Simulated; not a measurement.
## BN: from supercell energies to defect levels (Mn on the B site)

Method: DFT PBE, scalar-relativistic, plane waves, PAW. (420 eV cutoff, 3×3×3 k-mesh, Gaussian smearing of 0.01 eV, collinear spin)

Host crystal, relaxed:

```yaml
crystal:
  lattice:
    - [2.51214, 0.00000, 0.00000]
    - [-1.25607, 2.17558, 0.00000]
    - [0.00000, 0.00000, 8.36122]
  atoms:
    - { symbol: B, position: [0.00000, 0.00000, 0.00000] }
    - { symbol: B, position: [0.33333, 0.66667, 0.50000] }
    - { symbol: N, position: [0.33333, 0.66667, 0.00000] }
    - { symbol: N, position: [0.66667, 0.33333, 0.50000] }
```

The Mn on the B site was set at (0.000, 0.000, 0.000) of the host cell, in a supercell of 48 sites (548 Å³), relaxed at fixed cell in each charge q. The host's Kohn–Sham gap is 4.38 eV and its static dielectric constant 4.4 (mean). For each charge: the supercell's free energy over the neutral one with q electrons exchanged at the valence band top, F(q) − F(0) + qE_v; the image-charge term; and the term that aligns the potential far from the defect with the host's.

```json
{"q": "+1", "F(q) − F(0) + qE_v (eV)": "-1.957", "image charge (eV)": "0.571", "alignment (eV)": "0.401"}
{"q": "0", "F(q) − F(0) + qE_v (eV)": "0.000", "image charge (eV)": "0.000", "alignment (eV)": "0.000"}
{"q": "-1", "F(q) − F(0) + qE_v (eV)": "3.585", "image charge (eV)": "0.571", "alignment (eV)": "-0.334"}
```

Question: Add the terms and find the levels between neighbouring charges, ε(q/q′) = [A(q′) − A(q)]/(q − q′), with and without the two corrections.

Answer: A(q): -0.985 eV for +1, 0.000 eV for 0, 3.822 eV for -1.
| level | corrected (eV over E_v) | uncorrected (eV) |
| --- | --- | --- |
| (+1/0) | 0.99 | 1.96 |
| (0/-1) | 3.82 | 3.58 |

As a check, a point charge in a simple cubic cell of this volume has q²αe²/(2εL) = 0.573 q² eV (e² = 14.40 eV Å, α = 2.837, L = 8.19 Å); the shape of the real cell and the anisotropy of ε can change it somewhat. The term grows as q², so it pushes donor levels down and acceptor levels up. The program doubts the alignment for q = +1, -1, so levels beside it are uncertain by about that term.

Question: Which of these charges is lowest with the Fermi level at the valence band top, at mid-gap and at the conduction band bottom?

Answer: The line A(q) + qE_F that lies lowest gives the charge: +1 at E_F = 0.00 eV, 0 at E_F = 2.19 eV, -1 at E_F = 4.38 eV. In charge -1 the cell has partly filled levels, from a carrier spread over the host's bands, a defect level that the small cell broadens into a band, or a degenerate defect level that the symmetric start can't split, so the levels beside it are doubtful. Charges beyond those computed could lie lower near the band edges.

Question: The neutral defect forms at 7.37 eV with atoms taken from and returned to the elements. What are the formation energies at those three Fermi levels, and what share of sites would hold the defect at 1200 K with E_F at mid-gap, if the host still stood at that temperature?

Answer: E_f = E_f(0) + A(q) + qE_F = 6.39, 7.37, 6.81 eV. In the dilute limit the share is exp(−E_f/k_BT) = exp(−7.375/0.1034) = 1.1×10⁻³¹, leaving out degeneracy and vibrational entropy. Both elements stand at their elemental potentials, a limit that the host or competing compounds often put out of reach. The small cell and the narrow Kohn–Sham gap leave errors of tenths of an eV or more, which change the share by orders of magnitude.

Cost: 4 runs of about 76 core-minutes in all, on Arm Neoverse V1 (shared hosts).